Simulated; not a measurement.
# Sn as a substitutional atom in several crystals

Calculated with a plane-wave PAW code (scalar-relativistic, PAW set soft_2), not measured. Atoms are relaxed in small periodic supercells at the host's cell. Formation energies are those of the neutral defect, with atoms from and to the elements' standard states and no corrections; they are left out where an element with a U changes, an open 4f shell is known to end too high at times, atoms moved far or the cell holds a carrier in a band. Distances are those to the atoms of the nearest element, out to 1.25 times the shortest (mean and range); atoms of other elements can lie among them. They are left out where the atom moved off its site or the cell is too small to hold the shell. Moments under 0.05 μB aren't shown.

| host | gap of the host (eV) | method | host atoms | formation energy (eV) | nearest element, host → defect (Å) | notes |
| --- | --- | --- | --- | --- | --- | --- |
| GaN (group 186), on Ga | 1.7 | PBE | 36 | – | 4 N: 1.97 → 2.10 | a |
| GaP (group 216), on Ga | 1.6 | PBE | 32 | – | 4 P: 2.38 → 2.52 | a |
| GaP (group 216), on Ga | 1.5 | PBEsol | 32 | – | 4 P: 2.35 → 2.50 | a |
| SiC (group 216), on Si | 1.4 | PBE | 54 | 3.12 | 4 C: 1.90 → 2.08 | – |
| SiC (group 216), on Si | 1.2 | PBEsol | 32 | 2.98 | 4 C: 1.89 → 2.08 | – |
| Si (group 227), on Si | 0.6 | PBE | 54 | 0.70 | 4 Si: 2.37 → 2.53 | – |
| Si (group 227), on Si | 0.5 | PBEsol | 32 | 0.62 | 4 Si: 2.35 → 2.52 | – |

Notes: a, the neutral cell holds a carrier in a band of the host.

Caveats: atoms kept the symmetry of the start, so a distorted state could lie lower; small cells.

Time and hardware: 34 of the runs behind this needed 0.86 to 81 s of wall time each (median 5.8 s), on 8 threads of various AMD EPYC and Arm Neoverse processors. Among them: PBEsol cell relaxation (3 runs, 2 atoms), 0.87 to 1.6 s each; PBE cell relaxation (4 runs, 2 to 4 atoms), 1.4 to 6.9 s each; PBE phonon run (2 runs), 7.7 to 20 s each; PBE relaxation (6 runs, 32 to 54 atoms), 15 to 72 s each. The times give a sense of scale, and aren't a controlled comparison. The machines were shared, and the program was a development build.
